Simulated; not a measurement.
**LDA, PBE, PBEsol and r²SCAN on TiRu**

```
Ti Ru
1.0
     3.06700    0.00000    0.00000
     0.00000    3.06700    0.00000
     0.00000    0.00000    3.06700
Ti Ru
1 1
Direct
  0.50000 0.50000 0.50000
  0.00000 0.00000 0.00000
```

Atom numbers follow the list: Ti1, Ru2.

The cell is COD entry 1527977, as deposited and not checked against the literature; nothing was relaxed.

One fixed cell is solved with several functionals by LAPW (all electrons), scalar-relativistically. A positive pressure means that the functional wants a larger cell.

Numerical set-up: a Γ-centred 13×13×13 k mesh, Fermi–Dirac smearing of 0.08 eV, basis error target 0.5 meV/atom, no spin polarisation.

Task: One of the runs gave P (GPa) = -10.19, lowest level at Γ above −25 eV, from the valence-band top or, without a gap, the Fermi level (eV) = -7.25. Which setting was it?
A. LDA
B. r²SCAN
C. PBE
D. PBEsol

Result: A. The full set:
```json
{"setting": "PBE", "P (GPa)": "3.01", "lowest level at Γ above −25 eV, from the valence-band top or, without a gap, the Fermi level (eV)": "-7.27"}
{"setting": "LDA", "P (GPa)": "-10.19", "lowest level at Γ above −25 eV, from the valence-band top or, without a gap, the Fermi level (eV)": "-7.25"}
{"setting": "PBEsol", "P (GPa)": "-4.69", "lowest level at Γ above −25 eV, from the valence-band top or, without a gap, the Fermi level (eV)": "-7.30"}
{"setting": "r²SCAN", "P (GPa)": "-0.20", "lowest level at Γ above −25 eV, from the valence-band top or, without a gap, the Fermi level (eV)": "-7.72"}
```

Run times: 4 timed runs behind this (inputs of 2 atoms) needed 12 to 37 s of wall time each, on one thread (processor not recorded). The program was a development build.
